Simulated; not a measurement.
The system is SnS.

```xyz
4
Lattice="2.0740 -5.7400 0.0000 2.0740 5.7400 0.0000 0.0000 0.0000 4.1770" Properties=species:S:1:pos:R:3 pbc="T T T"
Sn    2.0740    4.3624    3.1327
Sn    2.0740   -4.3624    1.0442
S     2.0740    1.7335    3.1327
S     2.0740   -1.7335    1.0442
```

Measurements of this composition are mostly on another form, of space group No. 62.

- Program: an electronic-structure code
- Task: relaxation of cell and atoms
- Functional: PBEsol
- Potentials or basis: all-electron LAPW, scalar-relativistic
- Basis error allowed: 0.002 eV/atom
- k mesh: 7 × 7 × 7
- Occupations: fermi-dirac, width 0.05 eV
- Spin: no spin polarisation

At the start: volume 24.86 Å³/atom.

**Question.** How do energy, volume and symmetry change on relaxing?

**Answer.** Over 6 steps the energy falls by 31.0 meV/atom and the volume is 23.06 Å³/atom (-7.2 %); space group Cmcm (No. 63, to 0.05 Å).

Step by step:
| step | energy change (eV) | largest force (eV/Å) | volume (Å³) |
| --- | --- | --- | --- |
| 1 | 0.0000 | 0.4925 | 99.45 |
| 2 | -0.1177 | 0.0898 | 93.79 |
| 3 | -0.1239 | 0.0254 | 92.06 |
| 4 | -0.1241 | 0.0108 | 92.32 |
| 5 | -0.1241 | 0.0026 | 92.26 |
| 6 | -0.1241 | 0.0026 | 92.26 |

Final structure:
```yaml
crystal:
  lattice:
    - [2.01939, -5.65658, 0.00000]
    - [2.01939, 5.65658, 0.00000]
    - [0.00000, 0.00000, 4.03827]
  atoms:
    - { symbol: Sn, position: [0.12345, 0.87655, 0.75000] }
    - { symbol: Sn, position: [0.87655, 0.12345, 0.25000] }
    - { symbol: S, position: [0.35232, 0.64768, 0.75000] }
    - { symbol: S, position: [0.64768, 0.35232, 0.25000] }
```

Cost: the PBEsol cell relaxation behind this (4 atoms in its input) took 1.8 min (wall time) on 2 threads of Arm Neoverse V1, with a peak memory of 0.55 GiB. Launch command: `dft run input.yaml --threads 2 --pin off --max-ram 8192MiB --backend cpu --events-out ev --progress --plain --runs-dir out`. The host was shared, so the time is rough. The program was a development build.
